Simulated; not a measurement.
Input, command and steps of a relaxation.

```yaml
crystal:
  lattice:
    - [4.8785906478, -2.8054713644, 0.0]
    - [4.8785906478, 2.8054713644, 0.0]
    - [0.0, 0.0, 5.1032252706]
  atoms:
    - { symbol: Al, position: [0.0079566437, 0.33500487, 0.9916587942] }
    - { symbol: Al, position: [0.66499513, 0.9920433563, 0.9916587942] }
    - { symbol: Al, position: [0.9920433563, 0.66499513, 0.4916587942] }
    - { symbol: Al, position: [0.33500487, 0.0079566437, 0.4916587942] }
    - { symbol: In, position: [0.3221647635, 0.6778352365, 0.9871632693] }
    - { symbol: In, position: [0.6778352365, 0.3221647635, 0.4871632693] }
    - { symbol: "N", position: [0.0353888602, 0.333396618, 0.356239675] }
    - { symbol: "N", position: [0.666603382, 0.9646111398, 0.356239675] }
    - { symbol: "N", position: [0.9646111398, 0.666603382, 0.856239675] }
    - { symbol: "N", position: [0.333396618, 0.0353888602, 0.856239675] }
    - { symbol: "N", position: [0.2999935021, 0.7000064979, 0.4050397624] }
    - { symbol: "N", position: [0.7000064979, 0.2999935021, 0.9050397624] }
basis:
  ecutwfc: 420
kpoints:
  mp_grid: { grid: [6, 6, 6] }
hamiltonian:
  xc: pbesol
scf:
  occupations: { method: gaussian, width: 0.02 }
output:
  forces: true
  stress: true
  eigenvalues: true
relax:
  adjacent_minimum: "off"
  f_tol: 0.008
  max_steps: 40
```

```bash
dft run input.yaml --threads 2 --pin off --max-ram 5120MiB --backend cpu --events-out ev --progress --plain --runs-dir out
```

Level of theory: DFT PBEsol, scalar-relativistic, plane waves, PAW.

Of 5 frames 5 are shown, positions in Å and forces in eV/Å; the SCF threshold varies from step to step.

```xyz
12
Lattice="4.8786 -2.8055 0.0000 4.8786 2.8055 0.0000 0.0000 0.0000 5.1032" Properties=species:S:1:pos:R:3:forces:R:3 pbc="T T T" step=1 free_energy_over_end_meV_per_atom=1.50
Al    1.6732    0.9175    5.0607    0.0018    0.0011   -0.2548
Al    8.0840    0.9175    5.0607   -0.0018    0.0011   -0.2548
Al    8.0840   -0.9175    2.5090   -0.0018   -0.0011   -0.2548
Al    1.6732   -0.9175    2.5090    0.0018   -0.0011   -0.2548
In    4.8786    0.9978    5.0377    0.0000    0.0167   -0.2835
In    4.8786   -0.9978    2.4861    0.0000   -0.0167   -0.2835
N     1.7992    0.8361    1.8180    0.0214   -0.0136    0.2734
N     7.9580    0.8361    1.8180   -0.0214   -0.0136    0.2734
N     7.9580   -0.8361    4.3696   -0.0214    0.0136    0.2734
N     1.7992   -0.8361    4.3696    0.0214    0.0136    0.2734
N     4.8786    1.1222    2.0670    0.0000    0.0237    0.2464
N     4.8786   -1.1222    4.6186    0.0000   -0.0237    0.2464
12
Lattice="4.8786 -2.8055 0.0000 4.8786 2.8055 0.0000 0.0000 0.0000 5.1032" Properties=species:S:1:pos:R:3:forces:R:3 pbc="T T T" step=2 free_energy_over_end_meV_per_atom=0.60
Al    1.6731    0.9178    5.0605    0.0017    0.0014   -0.1987
Al    8.0841    0.9178    5.0605   -0.0017    0.0014   -0.1987
Al    8.0841   -0.9178    2.5089   -0.0017   -0.0014   -0.1987
Al    1.6731   -0.9178    2.5089    0.0017   -0.0014   -0.1987
In    4.8786    0.9988    5.0253    0.0000   -0.0027   -0.1175
In    4.8786   -0.9988    2.4736    0.0000    0.0027   -0.1175
N     1.8000    0.8353    1.8225    0.0258   -0.0149    0.1893
N     7.9572    0.8353    1.8225   -0.0258   -0.0149    0.1893
N     7.9572   -0.8353    4.3741   -0.0258    0.0149    0.1893
N     1.8000   -0.8353    4.3741    0.0258    0.0149    0.1893
N     4.8786    1.1225    2.0707    0.0000    0.0179    0.1363
N     4.8786   -1.1225    4.6223    0.0000   -0.0179    0.1363
12
Lattice="4.8786 -2.8055 0.0000 4.8786 2.8055 0.0000 0.0000 0.0000 5.1032" Properties=species:S:1:pos:R:3:forces:R:3 pbc="T T T" step=3 free_energy_over_end_meV_per_atom=0.01
Al    1.6730    0.9183    5.0538    0.0083   -0.0086    0.0050
Al    8.0842    0.9183    5.0538   -0.0083   -0.0086    0.0050
Al    8.0842   -0.9183    2.5022   -0.0083    0.0086    0.0050
Al    1.6730   -0.9183    2.5022    0.0083    0.0086    0.0050
In    4.8786    0.9980    5.0180    0.0000    0.0197   -0.0177
In    4.8786   -0.9980    2.4664    0.0000   -0.0197   -0.0177
N     1.8017    0.8341    1.8289   -0.0202    0.0070    0.0030
N     7.9554    0.8341    1.8289    0.0202    0.0070    0.0030
N     7.9554   -0.8341    4.3805    0.0202   -0.0070    0.0030
N     1.8017   -0.8341    4.3805   -0.0202   -0.0070    0.0030
N     4.8786    1.1231    2.0785    0.0000   -0.0034    0.0016
N     4.8786   -1.1231    4.6302    0.0000    0.0034    0.0016
12
Lattice="4.8786 -2.8055 0.0000 4.8786 2.8055 0.0000 0.0000 0.0000 5.1032" Properties=species:S:1:pos:R:3:forces:R:3 pbc="T T T" step=4 free_energy_over_end_meV_per_atom=0.00
Al    1.6734    0.9177    5.0541   -0.0045    0.0065   -0.0007
Al    8.0838    0.9177    5.0541    0.0045    0.0065   -0.0007
Al    8.0838   -0.9177    2.5025    0.0045   -0.0065   -0.0007
Al    1.6734   -0.9177    2.5025   -0.0045   -0.0065   -0.0007
In    4.8786    0.9993    5.0165    0.0000   -0.0137    0.0051
In    4.8786   -0.9993    2.4649    0.0000    0.0137    0.0051
N     1.8005    0.8347    1.8295    0.0100    0.0006   -0.0028
N     7.9567    0.8347    1.8295   -0.0100    0.0006   -0.0028
N     7.9567   -0.8347    4.3811   -0.0100   -0.0006   -0.0028
N     1.8005   -0.8347    4.3811    0.0100   -0.0006   -0.0028
N     4.8786    1.1229    2.0783    0.0000    0.0023    0.0019
N     4.8786   -1.1229    4.6299    0.0000   -0.0023    0.0019
12
Lattice="4.8786 -2.8055 0.0000 4.8786 2.8055 0.0000 0.0000 0.0000 5.1032" Properties=species:S:1:pos:R:3:forces:R:3 pbc="T T T" step=5 free_energy_over_end_meV_per_atom=0.00
Al    1.6733    0.9177    5.0541   -0.0001    0.0000    0.0000
Al    8.0839    0.9177    5.0541    0.0001    0.0000    0.0000
Al    8.0839   -0.9177    2.5025    0.0001    0.0000    0.0000
Al    1.6733   -0.9177    2.5025   -0.0001    0.0000    0.0000
In    4.8786    0.9984    5.0168    0.0000    0.0005    0.0001
In    4.8786   -0.9984    2.4651    0.0000   -0.0005    0.0001
N     1.8009    0.8348    1.8294    0.0004    0.0006   -0.0003
N     7.9563    0.8348    1.8294   -0.0004    0.0006   -0.0003
N     7.9563   -0.8348    4.3810   -0.0004   -0.0006   -0.0003
N     1.8009   -0.8348    4.3810    0.0004   -0.0006   -0.0003
N     4.8786    1.1233    2.0783    0.0000   -0.0006    0.0006
N     4.8786   -1.1233    4.6299    0.0000    0.0006    0.0006
```

It took 73 s on 2 threads of Intel(R) Xeon(R) Platinum 8375C CPU @ 2.90GHz (Ice Lake), on a shared host, peak memory 0.61 GiB.